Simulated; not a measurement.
## Structures of InP: which is lowest?

Plane-wave DFT with scalar-relativistic PAW potentials, cutoff 420 eV, Γ-centred meshes chosen by cell and gap, Gaussian smearing with energies taken to zero width. Every cell was relaxed (cell and atoms) in a run of its own, within the symmetry of its start. Functional: LDA.

Relaxed structures (starts from databases or built by putting these elements on another compound's sites):
A. Fm-3m, 2 atoms in the computed cell, a = 5.417 Å; sites (symmetry × multiplicity) In m-3m × 4, P m-3m × 4; start: database
B. F-43m, 2 atoms in the computed cell, a = 5.828 Å; sites (symmetry × multiplicity) In -43m × 4, P -43m × 4; start: database
C. P6_3mc, 4 atoms in the computed cell, a = 4.111 Å, c = 6.754 Å; sites (symmetry × multiplicity) In 3m. × 2, P 3m. × 2; start: database

Question: Rank them by energy. Could pressure change the order?

Answer:
| structure | group | E − E(lowest) (meV/atom) | V (Å³/atom) | gap on mesh (eV) |
| --- | --- | --- | --- | --- |
| B | F-43m | 0.0 | 24.74 | 0.57 |
| C | P6_3mc | 5.3 | 24.72 | 0.64 |
| A | Fm-3m | 177 | 19.87 | 0.00 |

B is lowest, 5 meV/atom under C. A is denser by 4.87 Å³/atom, so pressure favours it: ΔE/ΔV, with ΔE in eV and 1 eV/Å³ = 160.2 GPa, gives about 6 GPa for equal enthalpy if both cells were rigid, a rough figure since the two compress differently. Other structures may lie lower than all of these, and vibrations aren't counted.

Run times: 3 timed runs behind this (LDA cell relaxation; inputs of 2 to 4 atoms) took 6.3 to 92 s of wall time each, on 1 to 4 threads of various Arm Neoverse and Intel Xeon processors. Launch command of the longest: `dft run input.yaml --threads 1 --pin off --max-ram 2560MiB --backend cpu --events-out ev --progress --plain --runs-dir out`. The hosts were shared, so the times are rough. The program was a development build.
